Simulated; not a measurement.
**ThSiO4: a ladder of calculations**

Cell of run 1: a structure deposited in the COD whose atoms were relaxed with PBE, the cell held.

```cif
data_ThSiO4
_symmetry_space_group_name_H-M 'I4_1/amd:1'
_symmetry_Int_Tables_number 141
_cell_length_a 7.0000
_cell_length_b 7.0000
_cell_length_c 6.3200
_cell_angle_alpha 90.000
_cell_angle_beta 90.000
_cell_angle_gamma 90.000
loop_
_atom_site_label
_atom_site_type_symbol
_atom_site_symmetry_multiplicity
_atom_site_Wyckoff_symbol
_atom_site_fract_x
_atom_site_fract_y
_atom_site_fract_z
Th Th 4 a 0.0000 0.0000 0.0000
Si Si 4 b 0.0000 0.0000 0.5000
O O 16 h 0.0000 0.1794 0.3351
```

One atom of each set is listed; the run and its k-mesh use a cell of 12 atoms with edges of 5.87, 5.87, 5.87 Å.

All runs are DFT with the program (plane waves and PAW, scalar-relativistic unless spin–orbit coupling is named, Γ-centred meshes, Fermi–Dirac smearing where given) in this cell.

Run 1: PBE, atoms relaxed; 420 eV, 5×5×5 k-points, smearing 0.02 eV.
Run 2: r2SCAN, at the relaxed atoms; 500 eV, 5×5×5 k-points, smearing 0.02 eV.
Run 3: PBE with spin–orbit coupling, at the relaxed atoms; 420 eV, 5×5×5 k-points, smearing 0.02 eV.

Problem. What does each run give, and what moves the gradients most?

Solution. 

```
run  Th V_zz (η)   Si V_zz (η)   O V_zz (η)
  1  0.46 (0.00)  -1.90 (0.00)  4.80 (0.17)
  2  0.82 (0.00)  -1.97 (0.00)  4.75 (0.10)
  3  0.70 (0.00)  -1.90 (0.00)  4.82 (0.18)
```

V_zz in 10²¹ V/m². Against run 1, the gradient tensors on these sites move by at most 0.36 in run 2 (Th), 0.24 in run 3 (Th). Taken one at a time, the functional (r2SCAN with its higher cutoff) moves the tensors on these sites by up to 0.36 (largest principal value of the change, on Th), spin–orbit coupling by 0.24 (Th).

The database positions were far from equilibrium, so the relaxed structure may not be the compound's real one. In run 2 the atoms aren't at the calculated equilibrium (largest force 0.45 eV/Å). The cell isn't the equilibrium one in runs 1, 2, 3 (calculated pressure 11, 8, 11 GPa), and the entry's cell may itself be off.

Timing: 3 timed runs behind this (inputs of 12 atoms) took 55 s to 2.1 min of wall time each, on one thread of AMD EPYC 7R43 (Zen 3). Launch command: `dft run input.yaml --threads 1 --pin off --max-ram 3072MiB --backend cpu --events-out ev --progress --plain --runs-dir out`. The hosts were shared, so the times are rough. The program was a development build.
